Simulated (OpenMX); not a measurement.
# NbIr (P4/mmm) in OpenMX: single point with PBE

Aim: the single point of NbIr with PBE.

Everything below comes from runs of OpenMX 3.8.5. Logs are shortened: lines on timing, memory, paths and dates and some standing lists are left out, and cuts for length are marked.

## (1) The undisturbed crystal

The structure is tetragonal, space group P4/mmm (No. 123). Conventional cell: a = 2.850 Å, b = 2.850 Å, c = 3.861 Å, α = 90.00°, β = 90.00°, γ = 90.00°. Ir (site symmetry 4/mmm) has 8 Nb at 2.79 Å and 4 Ir at 2.85 Å as nearest neighbours. Nb (site symmetry 4/mmm) has 8 Ir at 2.79 Å and 4 Nb at 2.85 Å as nearest neighbours.

## (2) Single point, PBE (atom 2 moved by [-0.0297, 0.0, -0.0402] A)

The input, NbIr.dat:

```
System.CurrrentDirectory             ./
System.Name                          NbIr
DATA.PATH                            ./DFT_DATA13
level.of.stdout                      1
level.of.fileout                     1
Species.Number                       2
<Definition.of.Atomic.Species
  Ir  Ir7.0-s3p2d2           Ir_PBE13
  Nb  Nb7.0-s3p2d1           Nb_PBE13
Definition.of.Atomic.Species>

Atoms.Number                         2
Atoms.SpeciesAndCoordinates.Unit     FRAC
<Atoms.SpeciesAndCoordinates
    1  Ir    0.0000000000    0.0000000000    0.0000000000   7.500  7.500
    2  Nb    0.4895814795    0.5000000000    0.4895814795   6.500  6.500
Atoms.SpeciesAndCoordinates>

Atoms.UnitVectors.Unit               Ang
<Atoms.UnitVectors
     2.8503474350    0.0000000000    0.0000000000
     0.0000000000    2.8503474350    0.0000000000
     0.0000000000    0.0000000000    3.8610000000
Atoms.UnitVectors>

scf.XcType                           GGA-PBE
scf.SpinPolarization                 off
scf.ElectronicTemperature            580.226
scf.energycutoff                     560.0
scf.maxIter                          100
scf.EigenvalueSolver                 band
scf.Kgrid                            7 7 5
scf.Mixing.Type                      rmm-diisk
scf.Init.Mixing.Weight               0.05
scf.Min.Mixing.Weight                0.001
scf.Max.Mixing.Weight                0.3
scf.Mixing.History                   25
scf.Mixing.StartPulay                8
scf.criterion                        1.0e-8
MD.Type                              nomd
scf.fixed.grid                       0.000000000000 0.000000000000 0.000000000000
```

Potentials or basis: OpenMX 2013 PBE set, Ir7.0-s3p2d2, Nb7.0-s3p2d1, grid cutoff 560 Ry.

Run with:

```console
$ openmx NbIr.dat -nt 1 > NbIr.std
```

NbIr.out:

```text
Required cutoff energy (Ryd) for 3D-grids = 560.0000
      Used cutoff energy (Ryd) for 3D-grids = 544.2851, 544.2851, 540.6174
  Num. of grids of a-, b-, and c-axes = 40, 40, 54

  Num.Grid1.    40
  Num.Grid2.    40
  Num.Grid3.    54

  Cell_Volume =    211.685889352057 (Bohr^3)
  GridVol     =      0.002450068164 (Bohr^3)
  Cell vectors (bohr) of the grid cell (gtv)
    gtv_a =  0.134659390610,  0.000000000000,  0.000000000000
    gtv_b =  0.000000000000,  0.134659390610,  0.000000000000
    gtv_c =  0.000000000000,  0.000000000000,  0.135115408183
    |gtv_a| =  0.134659390610
    |gtv_b| =  0.134659390610
    |gtv_c| =  0.135115408183

***********************************************************

***********************************************************
                  SCF history at MD= 1
***********************************************************

   SCF=   1  NormRD=  1.000000000000  Uele= -29.634251542673
   SCF=   2  NormRD=  0.923202978137  Uele= -29.663016977836
   SCF=   3  NormRD=  0.608497156981  Uele= -29.819997545341
   SCF=   4  NormRD=  0.388644294841  Uele= -29.941415739484
   SCF=   5  NormRD=  0.264556087850  Uele= -29.989500800635
   SCF=   6  NormRD=  0.175650038021  Uele= -30.033006950360
   SCF=   7  NormRD=  0.122107766851  Uele= -30.046669496766
   SCF=   8  NormRD=  0.083312754127  Uele= -30.063063977708
   SCF=   9  NormRD=  0.137661759934  Uele= -30.067354297898
   SCF=  10  NormRD=  0.008693873697  Uele= -30.079699467758
   SCF=  11  NormRD=  0.000876702677  Uele= -30.078018358861
   SCF=  12  NormRD=  0.000064936299  Uele= -30.078025821735
   SCF=  13  NormRD=  0.000009621959  Uele= -30.078019071755
   SCF=  14  NormRD=  0.000003921151  Uele= -30.078016957906
   SCF=  15  NormRD=  0.000000839515  Uele= -30.078016716087
   SCF=  16  NormRD=  0.000000185250  Uele= -30.078016724114

***********************************************************
        Total energy (Hartree) at MD = 1
***********************************************************

  Uele.        -30.078016724114

  Ukin.         47.438189923562
  UH0.       -2182.182437348871
  UH1.           0.007207641905
  Una.         -50.691950677965
  Unl.          -4.510447990384
  Uxc0.        -11.588047006728
  Uxc1.        -11.588047006728
  Ucore.      2074.269154449660
  Uhub.          0.000000000000
  Ucs.           0.000000000000
[... 115 lines left out ...]
   20    0.27351130920302   0.27351130920302
   21    0.27401710297688   0.27401710297688
   [... 12 higher levels ...]

***********************************************************
                   Mulliken populations
***********************************************************

  Total spin moment (muB)   0.000000000

                    Up spin      Down spin     Sum           Diff
      1   Ir      7.464472171  7.464472171  14.928944342   0.000000000
      2   Nb      6.535527829  6.535527829  13.071055658   0.000000000

 Sum of MulP: up   =    14.00000 down          =    14.00000
              total=    28.00000 ideal(neutral)=    28.00000

  Decomposed Mulliken populations

    1   Ir          Up spin      Down spin     Sum           Diff
            multiple
  s           0    0.359164144  0.359164144   0.718328288   0.000000000
   sum over m      0.359164144  0.359164144   0.718328288   0.000000000
  s           1    0.004923874  0.004923874   0.009847747   0.000000000
   sum over m      0.004923874  0.004923874   0.009847747   0.000000000
  s           2    0.002571888  0.002571888   0.005143775   0.000000000
   sum over m      0.002571888  0.002571888   0.005143775   0.000000000
   sum over m+mul  0.366659905  0.366659905   0.733319811   0.000000000
  px          0    0.998043391  0.998043391   1.996086781   0.000000000
  py          0    0.998044357  0.998044357   1.996088714   0.000000000
  pz          0    0.998552080  0.998552080   1.997104160   0.000000000
   sum over m      2.994639827  2.994639827   5.989279655   0.000000000
  px          1    0.136795984  0.136795984   0.273591967   0.000000000
  py          1    0.136749848  0.136749848   0.273499695   0.000000000
  pz          1    0.100696664  0.100696664   0.201393328   0.000000000
   sum over m      0.374242495  0.374242495   0.748484990   0.000000000
   sum over m+mul  3.368882323  3.368882323   6.737764645   0.000000000
  d3z^2-r^2   0    0.717285821  0.717285821   1.434571642   0.000000000
  dx^2-y^2    0    0.678612162  0.678612162   1.357224323   0.000000000
  dxy         0    0.816840677  0.816840677   1.633681355   0.000000000
  dxz         0    0.771549685  0.771549685   1.543099371   0.000000000
  dyz         0    0.771606490  0.771606490   1.543212980   0.000000000
   sum over m      3.755894835  3.755894835   7.511789670   0.000000000
  d3z^2-r^2   1   -0.010795500 -0.010795500  -0.021591000   0.000000000
  dx^2-y^2    1   -0.008752852 -0.008752852  -0.017505704   0.000000000
  dxy         1   -0.000474638 -0.000474638  -0.000949277   0.000000000
  dxz         1   -0.003472976 -0.003472976  -0.006945952   0.000000000
  dyz         1   -0.003468925 -0.003468925  -0.006937851   0.000000000
   sum over m     -0.026964892 -0.026964892  -0.053929784   0.000000000
   sum over m+mul  3.728929943  3.728929943   7.457859886   0.000000000

    2   Nb          Up spin      Down spin     Sum           Diff
            multiple
  s           0    1.002333057  1.002333057   2.004666114   0.000000000
   sum over m      1.002333057  1.002333057   2.004666114   0.000000000
  s           1    0.282553810  0.282553810   0.565107619   0.000000000
   sum over m      0.282553810  0.282553810   0.565107619   0.000000000
  s           2    0.008729261  0.008729261   0.017458522   0.000000000
   sum over m      0.008729261  0.008729261   0.017458522   0.000000000
   sum over m+mul  1.293616127  1.293616127   2.587232255   0.000000000
  px          0    0.991534070  0.991534070   1.983068140   0.000000000
  py          0    0.991525780  0.991525780   1.983051559   0.000000000
  pz          0    0.990712846  0.990712846   1.981425692   0.000000000
   sum over m      2.973772695  2.973772695   5.947545391   0.000000000
  px          1    0.099003931  0.099003931   0.198007862   0.000000000
  py          1    0.099017374  0.099017374   0.198034748   0.000000000
  pz          1    0.127941268  0.127941268   0.255882536   0.000000000
   sum over m      0.325962573  0.325962573   0.651925146   0.000000000
   sum over m+mul  3.299735269  3.299735269   6.599470537   0.000000000
  d3z^2-r^2   0    0.321084696  0.321084696   0.642169392   0.000000000
  dx^2-y^2    0    0.460895544  0.460895544   0.921791088   0.000000000
  dxy         0    0.346878157  0.346878157   0.693756315   0.000000000
  dxz         0    0.406593040  0.406593040   0.813186081   0.000000000
  dyz         0    0.406724995  0.406724995   0.813449990   0.000000000
   sum over m      1.942176433  1.942176433   3.884352866   0.000000000
   sum over m+mul  1.942176433  1.942176433   3.884352866   0.000000000

***********************************************************
       xyz-coordinates (Ang) and forces (Hartree/Bohr)
***********************************************************

<coordinates.forces
  2
    1    Ir     0.00000   0.00000   0.00000  -0.003822197787 -0.000000004900 -0.011212370120
    2    Nb     1.39548   1.42517   1.89027   0.003833151428  0.000000004892  0.011240963998
coordinates.forces>

***********************************************************
       Fractional coordinates of the final structure
***********************************************************

     1     Ir     0.00000000000000   0.00000000000000   0.00000000000000
     2     Nb     0.48958147950000   0.50000000000000   0.48958147950000
```

Run time: 91 s. Hardware: 1 thread of Arm Neoverse V1, shared host; peak memory 1 GiB.

What came out:

```
Free energy            : -3778.2217 eV
Largest force          : 0.611 eV/Å
Band gap on the k mesh : none (metal or under the smearing width)
```

Forces in eV/Å, atoms in the order of the input:
```
Ir  -0.197  0.000 -0.577
Nb   0.197  0.000  0.578
```

Levels at points of the mesh, in eV from the Fermi level:
| k point | band 11 | band 12 | band 13 | band 14 | band 15 | band 16 | band 17 | band 18 |
| --- | --- | --- | --- | --- | --- | --- | --- | --- |
| (0.00, 0.00, 0.00) | -2.33 | -2.33 | -1.02 | -0.34 | 1.44 | 3.96 | 4.31 | 4.34 |

Caveat: the basis of atomic orbitals isn't converged, which shifts pressures, moduli and gaps. Spin-orbit coupling is left out, which matters for the levels of Ir.
